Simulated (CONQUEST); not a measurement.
## C under changes of volume

One of the cells (5.672 Å³/atom); the others are scaled copies at fixed shape and fractional positions:

```
CELL_PARAMETERS angstrom
2.52207 0.00000 0.00000
0.00000 2.52207 0.00000
0.00000 0.00000 3.56674
ATOMIC_POSITIONS crystal
C 0.00000 0.50000 0.25000
C 0.50000 0.00000 0.75000
C 0.00000 0.00000 0.50000
C 0.50000 0.50000 0.00000
```

This isn't the form of C at room conditions, which is graphite.

```yaml
Program: CONQUEST 1.3
Functional: LDA
Potentials_or_basis: PseudoDojo NC LDA, DZP, grid of 24 × 24 × 36 points
k_mesh: 9 × 9 × 6
Occupations: fermi-dirac, width 0.05 eV
Spin: no spin polarisation
```

| volume (Å³/atom) | energy over the lowest point (meV/atom) | pressure (GPa) | gap on the mesh (eV) |
| --- | --- | --- | --- |
| 5.332 | ? | ? | ? |
| 5.445 | 5.75 | 13.3 | 4.37 |
| 5.558 | 0.00 | 3.3 | 4.31 |
| 5.672 | 0.85 | -5.5 | 4.25 |
| 5.785 | 8.02 | -14.4 | 4.20 |
| 5.899 | 20.91 | -22.0 | 4.15 |
| 6.012 | 38.95 | -28.7 | 4.09 |

What does the run at 5.332 Å³/atom give?

Energy over the lowest point 19.19 meV/atom; pressure 25.1 GPa; gap on the mesh 4.43 eV.

Worked out: A Birch-Murnaghan fit of order 3 (a polynomial in V^(-2/3)) to the other rows has its minimum at 5.60 Å³/atom with B0 = V·E''(V) = 456 GPa and B' = 3.1. It gives 18.80 meV/atom at 5.332 Å³/atom, against the run's 19.19, and -dE/dV = 23.9 GPa, against 25.1. A straight line through the other rows of the gap, of slope -2.78 eV per unit of ln V, extrapolates to 4.43 eV, against the run's 4.43.

Energies are extrapolated to zero smearing.

Caveats: an odd mesh through Γ misses points on the zone boundary, where band edges often lie; the basis of atomic orbitals isn't converged, which shifts pressures, moduli and gaps; the run breaks the cell's symmetry a little.

Cost: 7 timed runs behind this (LDA equation of state) needed 68 s to 1.7 min of wall time each (median 78 s), on one thread of Intel Xeon Platinum 8488C (Sapphire Rapids). Launch command: `Conquest`. The hosts were shared with other jobs.
